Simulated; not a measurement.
## S: settings compared

The command:

```bash
dft run input.yaml --threads 1 --pin off --max-ram 2560MiB --backend cpu --events-out ev --progress --plain --runs-dir out
```

input.yaml:

```yaml
crystal:
  lattice:
    - [7.15557207, 0.0, 0.0]
    - [-3.57778604, 6.19690689, 0.0]
    - [0.0, 0.0, 4.34235443]
  atoms:
    - { symbol: S, position: [0.7727, 0.3067, 0.6105] }
    - { symbol: S, position: [0.6933, 0.466, 0.27717] }
    - { symbol: S, position: [0.534, 0.2273, 0.94383] }
    - { symbol: S, position: [0.3067, 0.7727, 0.3895] }
    - { symbol: S, position: [0.466, 0.6933, 0.72283] }
    - { symbol: S, position: [0.2273, 0.534, 0.05617] }
    - { symbol: S, position: [0.8755, 0.0, 0.16667] }
    - { symbol: S, position: [0.0, 0.8755, 0.83334] }
    - { symbol: S, position: [0.1245, 0.1245, 0.5] }
  symmetry: { tolerance: 0.0003 }
kpoints:
  mp_grid: { grid: [3, 3, 4], shift: [0, 0, 0] }
magnetization:
  spin_polarized: false
scf:
  occupations: { method: fermi_dirac }
hamiltonian:
  pseudopotentials: { kind: paw }
  xc: lda
basis:
  ecutwfc: 420
output:
  forces: true
  stress: true
  eigenvalues: true
```

Origin of the cell: a database entry, scaled a little.

The smearing width isn't typed, so it takes its default of 0.1 eV.

Output of this run (shortened):

```
Warning: the atoms were moved onto the symmetric positions of the space group found under crystal.symmetry.tolerance 3.0e-4 (fractional; no operation is sought that the atoms, as they stand i […]
Pseudopotentials: kind: paw
Pseudopotential: S, paw, valence charge 6, recommended cutoff 420 eV (normal), S.paw
Functional definition: SPW92
  exchange = slater_x
  correlation = pw_c
Crystal: 9 atoms, lattice volume = 192.550 Å³
Basis set: ecut = 420 eV, 3717 PW (Γ)
Bands: 36, of which v1, the nominal top of the filled ones, is band 27 counted from 1 (26 counted from 0)
Symmetry: 6 space group operations
Space group: P3221 (ITA 154), of the structure as read, at distance tolerance 1.7e-3 Å
k-points: 10 of 36 (time reversal used)
Initial density: superposition of atomic densities (neutral atoms: chi_scale 0, normalization atom), corrected by the library's trained network
Functional: x = slater, c = lda
SCF iter   1: F=—  HF=-7825.176181 eV  Δρ=5.18e-3  dr2=3.20e-2
SCF iter   2: F=—  HF=-7825.172484 eV  Δρ=2.96e-3  dr2=1.07e-2
SCF iter   3: F=—  HF=-7825.170600 eV  Δρ=3.35e-4  dr2=2.85e-4
SCF iter   4: F=—  HF=-7825.170570 eV  Δρ=1.46e-4  dr2=3.69e-5
SCF iter   5: F=—  HF=-7825.170649 eV  Δρ=2.23e-5  dr2=8.05e-7
SCF iter   6: F=-7825.170649 eV  HF=-7825.170649 eV  Δρ=5.04e-6  dr2=4.47e-8
SCF 1 converged in 6 iterations: F = -7825.170649 eV  dr2 = 4.47e-8
SCF converged after 6 iterations
Free energy (F): -7825.170649 eV
Harris-Foulkes:  -7825.170649 eV  (|F-HF|=2.30e-9)
Internal energy: -7825.170395 eV  (E = F + TS)
E sigma→0 (E₀):  -7825.170522 eV
Entropy (-TS):   -0.000254 eV (-0.028 meV/atom)
Fermi energy:    5.522880 eV
--- Per-component energies (eV) ---
  E_band       = -90.916079
  E_kinetic    = 953.365004
  E_local      = -1199.049581  (includes V_loc(G=0)·N_el)
  E_nonlocal   = 270.363774
  E_hartree    = 357.720875
  E_xc         = -859.848808
  E_vxc        = -781.263271  (∫ρ·V_xc dr)
  E_paw        = -5118.695191  (= ΣΔE_a)
  E_vpaw       = -49.772117  (= ΣTr[D̂ρ^β])
  E_aug_tail   = 0.000013  (compensation charges beyond the density's cutoff)
  E_ewald      = -2230.405259
  E_core_change = 1.378778  (= ΣΔE_core)
  E_smearing   = -0.000254  (= −TS)
  Σ components = -7825.170649   (vs F -7825.170649, Δ=0.00e0)
--- Forces (eV/Å), atoms counted from 1 ---
  atom   1  S     -0.621943     0.090836    -0.042617
  atom   2  S      0.232305    -0.584036    -0.042617
[… 2 lines left out …]
  atom   5  S     -0.621943    -0.090836     0.042617
  atom   6  S      0.232305     0.584036     0.042617
  atom   7  S      0.716460     0.000000    -0.000000
  atom   8  S     -0.358230     0.620472    -0.000000
  atom   9  S     -0.358230    -0.620472     0.000000
  max |Σ_I F_I| component: 1.11e-16 eV/Å
--- Stress (GPa, compression-positive) ---
       -2.327441       0.000000       0.000000
        0.000000      -2.327441       0.000000
        0.000000       0.000000      -3.098053
  P = ⅓ Tr σ = -2.5843 GPa (-25.843 kbar)
```

The same input was run again with these changes:

1. `scf.lower_state_search` default → "off"; `scf.n_extra_bands` default → 2
2. `scf.occupations.method` fermi_dirac → gaussian; `scf.occupations.width` default → 0.1; `scf.convergence.dr2_threshold` default → 1.0e-06
3. `kpoints.mp_grid.grid` [3, 3, 4] → [4, 4, 5]; `kpoints.mp_grid.shift` [0, 0, 0] → [0.5, 0.5, 0.5]
4. `hamiltonian.xc` lda → lda+u; `scf.max_iter` default → 100

```
 run            end  SCF iterations  P (GPa)  max force component (eV/Å)  moment (μB)  ΔE(σ→0) (meV/atom)
base      converged               6    -2.58                       0.716            –                   0
   1      converged               6    -2.58                       0.716            –                0.00
   2      converged               6    -2.58                       0.717            –               -0.01
   3      converged               6    -2.61                       0.724            –               -1.86
   4  input refused               0        –                           –            –                   –
```

Energies are compared only where functional, datasets, charge and starting cell are the same.

Run 2: the SCF threshold is loose for forces.
Run 3: the k mesh keeps only part of the crystal's symmetry.

Time of the base run: 4.3 s on 1 thread of Arm Neoverse V2 (shared host), peak memory 0.33 GiB, from the program's own first density.
